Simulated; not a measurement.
A plane-wave DFT run (scalar-relativistic PAW potentials unless the input names others): input and command.

```yaml
crystal:
  lattice:
    - [5.5357845664, 0.0, 0.0]
    - [-2.7678922832, 4.7941300644, 0.0]
    - [0.0, 0.0, 4.4471086586]
  atoms:
    - { symbol: Sr, position: [0.0, 0.0, 0.0] }
    - { symbol: Pd, position: [0.3333333333, 0.6666666667, 0.0] }
    - { symbol: Pd, position: [0.6666666667, 0.3333333333, 0.0] }
    - { symbol: Pd, position: [0.5, 0.0, 0.5] }
    - { symbol: Pd, position: [0.5, 0.5, 0.5] }
    - { symbol: Pd, position: [0.0, 0.5, 0.5] }
kpoints:
  mp_grid: { grid: [9, 9, 8] }
hamiltonian:
  xc: rpbe
scf:
  occupations: { method: gaussian, width: 0.1 }
output:
  forces: true
  eigenvalues: true
  stress: true
```

```bash
dft run input.yaml --threads 1 --pin off --max-ram 2560MiB --backend cpu --events-out ev --progress --plain --runs-dir out
```

Abridged log:
```
Basis set: ecut = 420 eV, 2331 PW (Γ), exchange–correlation on 80×80×60 points (8 copies of the dense FFT grid, shifted against one another)
Bands: 60, of which v1, the nominal top of the filled ones, is band 50 counted from 1 (49 counted from 0)
Symmetry: 24 space group operations
k-points: 60 of 648
SCF iter   1: F=—  HF=-38456.159857 eV  |F-HF|=—  |Δ(HF+E_count)|=         —  Δρ=1.03e-2  dr2=1.56e-1  ethr=1.77e-3  ⟨swp⟩=7.1  Hψ=14515  notcnv=0  defer=37
SCF iter   2: F=—  HF=-38456.208264 eV  |F-HF|=—  |Δ(HF+E_count)|=   4.84e-2  Δρ=1.51e-2  dr2=3.06e-1  ethr=1.56e-4  ⟨swp⟩=2.3  Hψ=7153  notcnv=0  defer=174
SCF iter   3: F=—  HF=-38456.147587 eV  |F-HF|=—  |Δ(HF+E_count)|=   6.07e-2  Δρ=1.16e-3  dr2=1.77e-3  ethr=1.56e-4  ⟨swp⟩=2.0  Hψ=5412  notcnv=0  defer=174
SCF iter   4: F=—  HF=-38456.147187 eV  |F-HF|=—  |Δ(HF+E_count)|=   4.00e-4  Δρ=5.87e-4  dr2=5.97e-4  ethr=1.77e-6  ⟨swp⟩=2.6  Hψ=6425  notcnv=0  defer=174
SCF iter   5: F=—  HF=-38456.147117 eV  |F-HF|=—  |Δ(HF+E_count)|=   7.00e-5  Δρ=1.83e-4  dr2=4.02e-5  ethr=5.97e-7  ⟨swp⟩=2.1  Hψ=4469  notcnv=0  defer=174
SCF iter   6: F=—  HF=-38456.147031 eV  |F-HF|=—  |Δ(HF+E_count)|=   8.57e-5  Δρ=7.24e-5  dr2=1.01e-5  ethr=4.02e-8  ⟨swp⟩=2.6  Hψ=5983  notcnv=0  defer=164
SCF iter   7: F=—  HF=-38456.147030 eV  |F-HF|=—  |Δ(HF+E_count)|=   1.81e-6  Δρ=1.94e-5  dr2=5.97e-7  ethr=1.01e-8  ⟨swp⟩=2.1  Hψ=4458  notcnv=0  defer=164
SCF iter   8: F=-38456.147030 eV  HF=-38456.147030 eV  |F-HF|=3.85e-8  |Δ(HF+E_count)|=   8.30e-8  Δρ=4.98e-6  dr2=4.57e-8  ethr=1.00e-10  ⟨swp⟩=10.9  Hψ=15308  notcnv=0
SCF 1 converged in 8 iterations: F = -38456.147030 eV  dr2 = 4.57e-8
SCF converged after 8 iterations
Free energy (F): -38456.147030 eV
Harris-Foulkes:  -38456.147030 eV  (|F-HF|=3.85e-8)
Internal energy: -38456.114791 eV  (E = F + TS)
E sigma→0 (E₀):  -38456.130910 eV
Entropy (-TS):   -0.032239 eV (-5.373 meV/atom)
Fermi energy:    14.323927 eV
--- Forces (eV/Å), atoms counted from 1 ---
  atom   1  Sr     0.00000000     0.00000000     0.00000000
  atom   2  Pd     0.00000000     0.00000000     0.00000000
  atom   3  Pd     0.00000000     0.00000000     0.00000000
  atom   4  Pd     0.00000000     0.00000000     0.00000000
  atom   5  Pd     0.00000000     0.00000000     0.00000000
  atom   6  Pd     0.00000000     0.00000000     0.00000000
--- Stress (GPa, compression-positive) ---
        0.046690       0.000000       0.000000
        0.000000       0.046690       0.000000
        0.000000       0.000000       1.045216
  P = ⅓ Tr σ = 0.3795 GPa (3.795 kbar)
```

Apart from outputs, empty bands and the relaxation, which only the reference makes, the input differs from a reference run on usual settings in hamiltonian.xc: "r2scan" → "rpbe"; basis.ecutwfc: 500 → not typed. The reference, at the same geometry, ended its own course with pressure -5.95 GPa, largest force 0.000 eV/Å, no gap on the mesh. This run converged in 8 SCF iterations with a total energy on another zero, pressure 0.38 GPa, largest force 0.000 eV/Å, no gap on the mesh.

The run took 23 s on 1 thread of Arm Neoverse V2 (shared host), peak memory 0.54 GiB.